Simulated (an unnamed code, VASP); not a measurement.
**BP in VASP and in the unnamed code**

```
B P
1.0
     3.19974    0.00000    0.00000
    -1.59987    2.77106    0.00000
     0.00000    0.00000    5.35867
B P
2 2
Cartesian
  1.5999 0.9237 2.6830
  0.0000 1.8474 0.0037
  1.5999 0.9237 4.6852
  0.0000 1.8474 2.0058
```

Change from the starting cell: strain along c alone, the other axes held, atoms relaxed: +1.0 %.

Alike in both runs: functional PBE; k mesh 12 × 12 × 6; occupations gaussian, width 0.02 eV; no spin polarisation.

The unnamed code relaxed the structure, and its values are those at the end. VASP's run is a single point on that final structure, the one shown.

|  | VASP | unnamed code |
| --- | --- | --- |
| version | VASP 6.6.1 | unnamed code |
| potentials or method | VASP PAW PBE potentials, release 64 (B, P) | scalar-relativistic, plane waves, PAW |
| plane-wave cutoff (eV) | 520 | 420 |
| valence electrons in the cell | 16 | 16 |

```csv
,VASP,unnamed code,unnamed code less VASP
gap on the k mesh at the Fermi level (eV),1.08,1.08,+0.006
least direct gap on the mesh (eV),2.79,2.80,+0.005
pressure (GPa),-1.8,-1.6,+0.22
```

With one functional, cell and mesh, what is left measures potentials, basis and numerics. The unnamed code warned: «stress_scf_threshold_loose».

A k mesh can miss the band edges.

Run times:

- unnamed code: 12 s of wall time on 1 thread of an Intel Xeon Platinum 8488C (Sapphire Rapids), started by `dft run input.yaml --threads 1 --pin off --max-ram 2560MiB --backend cpu --events-out ev --progress --plain --runs-dir out`.

Each run was timed once on a host shared with other jobs, which can slow it. The unnamed code's time covers its whole relaxation, of 3 steps. The unnamed code was a development build.
